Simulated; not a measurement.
Calculated ⁸⁷Rb nuclear quadrupole resonance for Rb2CO3

Cell: a Materials Project structure (computed, not necessarily an observed phase), atoms as given.

```cif
data_Rb2CO3
_symmetry_space_group_name_H-M 'P2_1/c'
_symmetry_Int_Tables_number 14
_cell_length_a 5.8586
_cell_length_b 10.0276
_cell_length_c 7.4069
_cell_angle_alpha 90.000
_cell_angle_beta 98.432
_cell_angle_gamma 90.000
loop_
_atom_site_label
_atom_site_type_symbol
_atom_site_symmetry_multiplicity
_atom_site_Wyckoff_symbol
_atom_site_fract_x
_atom_site_fract_y
_atom_site_fract_z
Rb1 Rb 4 e 0.2624 0.2754 0.0251
Rb5 Rb 4 e 0.2406 0.9178 0.1887
C C 4 e 0.2487 0.5822 0.2608
O13 O 4 e 0.0705 0.8467 0.7856
O17 O 4 e 0.4123 0.8667 0.6827
O21 O 4 e 0.2628 0.4594 0.3178
```

One atom of each set is listed.

Level of theory: DFT, PBE, plane waves and PAW, scalar-relativistic, 420 eV cutoff, Γ-centred 4×2×3 k-points, Fermi–Dirac smearing 0.02 eV.

⁸⁷Rb: I = 3/2, Q = 133.5 mb (year-2017 value). Static lattice, zero field.

Sites with a gradient: Rb1 (4 atoms; 6 O at 2.78–3.02 Å); Rb5 (4 atoms; 8 O at 2.95–3.09 Å).

Question: The simulated spectrum has lines at 5.63, 9.84 MHz. Sort them into the sets that belong together, and say which site each set most likely comes from.

Answer: For I = 3/2 there is one line, ν = (|C_Q|/2)(1 + η²/3)^½. Rb1: 5.63 MHz (|C_Q| = 10.0 MHz, η = 0.90). Rb5: 9.84 MHz (|C_Q| = 19.2 MHz, η = 0.37).

The sites follow from the calculation. Like point charges on the first shell alone (each adding as 1/d³) would give the same order.

Without spin–orbit coupling (the program notes it for Rb) the gradients can shift by some per cent, and by up to a factor of two, as the program warns.

Time and hardware: the run behind this (24 atoms in its input) took 79 s of wall time on one thread of Arm Neoverse V1. Launch command: `dft run input.yaml --threads 1 --pin off --max-ram 2560MiB --backend cpu --events-out ev --progress --plain --runs-dir out`. The host was shared with other jobs. The program was a development build.
